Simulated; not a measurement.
## MnO2: the effect of functional

Crystal: MnO2.

```xyz
3
Lattice="2.7983 0.0000 0.0000 -1.3991 2.4234 0.0000 0.0000 0.0000 4.5074" Properties=species:S:1:pos:R:3 pbc="T T T"
Mn    0.0000    0.0000    2.2537
O     0.0000    1.6156    3.1836
O     1.3991    0.8078    1.3239
```

Measurements of this composition are mostly on another form, of space group No. 136.

The cell isn't the ideal one: volume scaled by 0.94.

Alike in all runs:

| Item | Value |
| --- | --- |
| Program | unnamed code |
| Task | single point |
| Potentials or basis | all-electron LAPW, scalar-relativistic |
| Cutoff | 436 eV (chosen from the basis error) |
| Basis error allowed | 0.002 eV/atom |
| k mesh | 11 × 11 × 6 |
| Occupations | fermi-dirac, width 0.05 eV |
| Spin | collinear spin, ferromagnetic start |
| Starting moments | [4.0, 0.0, 0.0] μB |

| functional | gap on the mesh (eV) | pressure (GPa) | largest force (eV/Å) |
| --- | --- | --- | --- |
| LDA | ? | ? | ? |
| PBEsol | 0.51 | 11.9 | 0.81 |
| r2SCAN | 1.73 | 13.7 | 0.91 |

Q: What does the run with functional LDA give?

A: gap on the mesh 0.21 eV; pressure 4.7 GPa; largest force 0.42 eV/Å.

Caveats: an odd mesh through Γ misses points on the zone boundary, where band edges often lie; a cell with one magnetic atom can't hold antiferromagnetic order, which such compounds often take.

Wall-clock times with 3 atoms in the input: PBEsol single point, 44 s; LDA single point, 49 s; r2SCAN single point, 70 s. They ran on 4 threads of Intel Xeon at 2.5 GHz (Skylake/Cascade Lake). The times give a sense of scale, and aren't a controlled comparison. The hosts were shared with other jobs. The program was a development build.
